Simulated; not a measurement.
Theory: DFT PBE, scalar-relativistic, plane waves, PAW. All cells share a 420 eV cutoff and Γ-centred k meshes spaced at most about 0.3 Å⁻¹ (2π included). No spin polarisation.

Temperature and zero-point effects are left out.

Two forms of SiS₂ were relaxed alike.

A.

```
Si S
1.0
    -3.11901    5.39321    2.79642
     3.11901   -5.39321    2.79642
     3.11901    5.39321   -2.79642
Si S
2 4
Direct
  0.75000 0.75000 0.00000
  0.25000 0.25000 0.00000
  0.89321 0.81471 0.70792
  0.10679 0.18529 0.29208
  0.60679 0.31471 0.92150
  0.39321 0.68529 0.07850
```

B.

```
Si S
1.0
    -3.18556    5.55297    2.79621
     3.18556   -5.55297    2.79621
     3.18556    5.55297   -2.79621
Si S
2 4
Direct
  0.75000 0.75000 0.00000
  0.25000 0.25000 0.00000
  0.89622 0.81857 0.71480
  0.10378 0.18143 0.28520
  0.60378 0.31857 0.92235
  0.39622 0.68143 0.07765
```

**Question.** Which is lower in energy, and by how much?

**Answer.** They are level within the accuracy (under 1 meV/atom apart). A has space group Ibam (No. 72), 31.4 Å³/atom and a gap of 3.06 eV on its mesh; B has space group Ibam (No. 72), 33.0 Å³/atom and a gap of 3.09 eV. In A, Si is surrounded by 4 S at 2.15 Å and 2 Si at 2.80 Å; around S lie 2 Si at 2.15 Å. In B, Si has 4 S at 2.15 Å and 2 Si at 2.80 Å; S has 2 Si at 2.15 Å. Origin: A, reached from a Materials Project cell; B, reached from a cell as deposited in COD, among other starts. Shaken at random and relaxed again, B came back. Checks on B: phonons real on a 2×2×2 q mesh, imaginary between its points (to 7i cm⁻¹, which can come from the interpolation).

Weakly bound directions are ill-defined at this level, which has no dispersion term (Ibam at 31.4 Å³/atom, Ibam at 33.0 Å³/atom), and this can change margins and order among such cells. Kohn–Sham gaps at this level usually fall short of measured ones.
